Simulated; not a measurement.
## An input for MgCr₂O₄

MgCr₂O₄ is taken as an experimental structure (space group Cmcm), 14 atoms in the cell. Sizeable forces remain on the atoms, so the positions aren't those of the computed minimum. Source: COD entry 1552503, which need not be the ambient phase.

Theory: DFT, r2SCAN, PAW, plane waves, scalar-relativistic.

```yaml
crystal:
  lattice:
    - [1.42554, -4.74465, 0.0]
    - [1.42554, 4.74465, 0.0]
    - [0.0, 0.0, 9.67853]
  atoms:
    - { symbol: Mg, position: [0.891, 0.109, 0.75] }
    - { symbol: Mg, position: [0.109, 0.891, 0.25] }
    - { symbol: Cr, position: [0.633, 0.367, 0.5707] }
    - { symbol: Cr, position: [0.367, 0.633, 0.0707] }
    - { symbol: Cr, position: [0.367, 0.633, 0.4293] }
    - { symbol: Cr, position: [0.633, 0.367, 0.9293] }
    - { symbol: O, position: [0.0, 0.0, 0.5] }
    - { symbol: O, position: [0.0, 0.0, 0.0] }
    - { symbol: O, position: [0.5371, 0.4629, 0.75] }
    - { symbol: O, position: [0.4629, 0.5371, 0.25] }
    - { symbol: O, position: [0.7324, 0.2676, 0.1134] }
    - { symbol: O, position: [0.2676, 0.7324, 0.6134] }
    - { symbol: O, position: [0.2676, 0.7324, 0.8866] }
    - { symbol: O, position: [0.7324, 0.2676, 0.3866] }
hamiltonian:
  xc: r2scan
  pseudopotentials: { kind: paw }
basis:
  ecutwfc: 500
kpoints:
  mp_grid: { grid: [4, 4, 2] }
scf:
  occupations: { method: fermi_dirac, width: 0.1 }
  lower_state_search: "off"
  algorithm: density_mixing
  max_iter: 70
  mixing: { algorithm: anderson, ndim: 8, beta: 3.0 }
output:
  forces: true
  stress: true
```

A semilocal functional without U tends to delocalise d and f electrons, and can give a metal where the real compound is an insulator. Spin is off, though the compound may be magnetic.

Launched as:
```sh
dft run input.yaml --threads 2 --pin off --max-ram 5120MiB --backend cpu --events-out ev --progress --plain --runs-dir out
```

Machine: 2 threads of Arm Neoverse V1 (shared host).

**Question.** Does the program run this input?

**Answer.** No, it refuses it: invalid value for `scf.mixing.beta`: must be finite and in (0, 1]; got 3

**Question.** What has to change?

**Answer.** The setting at fault is “Anderson, β 3.0, history 8”: with the default settings (MSR1 mixing, preconditioner Kerker) the same cell converges in 11 iterations, with no gap on the k-mesh. Changes that cure it: β lowered to 0.75 (11 iterations).
